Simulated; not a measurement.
Be$_{2}$B, DFT, PBEsol, all-electron LAPW, scalar-relativistic, run on 1 thread of Arm Neoverse V2 on a shared host.

The cell comes from COD entry 9009052, which wasn't checked; take it as a given geometry. The listed cell was then made from it by scaling, straining or moving an atom.

Command: `dft run input.yaml --threads 1 --pin off --max-ram 4096MiB --backend cpu --events-out ev --progress --plain --runs-dir out`

```yaml
crystal:
  lattice:
    - [0.0467, 2.35835, 2.35835]
    - [2.35835, 0.0467, 2.35835]
    - [2.35835, 2.35835, 0.0467]
  atoms:
    - { symbol: Be, position: [0.25, 0.25, 0.25] }
    - { symbol: Be, position: [0.75, 0.75, 0.75] }
    - { symbol: B, position: [0.0, 0.0, 0.0] }
kpoints:
  mp_grid: { grid: [12, 12, 12] }
  band_path:
    path:
      - [0.0, 0.0, 0.0]
      - [0.5, 0.5, 0.5]
      - [0.2451701269, 0.5, 0.7548298731]
      - [-0.2451701269, 0.2451701269, 0.5]
      - [0.0, 0.0, 0.5]
      - [0.0, 0.0, 0.0]
      - [-0.3725850634, 0.0, 0.3725850634]
      - [0.0, 0.3725850634, 0.6274149366]
      - [0.0, 0.5, 0.5]
    npoints: 5
scf:
  occupations: { method: fermi_dirac, width: 0.03 }
hamiltonian:
  xc: pbesol
  pseudopotentials: { kind: all_electron, lapw: { basis_error: 0.001 } }
output:
  forces: true
  stress: true
  eigenvalues: true
```

Question: How large is the problem that the program sets up?

Answer: 189 irreducible k-points, 181 plane waves at Γ, 11 bands.

Question: About how long does it take, and how much memory does it use?

Answer: 12 s of wall time for 6 SCF iterations, with a peak of 0.34 GiB. Times on shared machines scatter by tens of per cent.
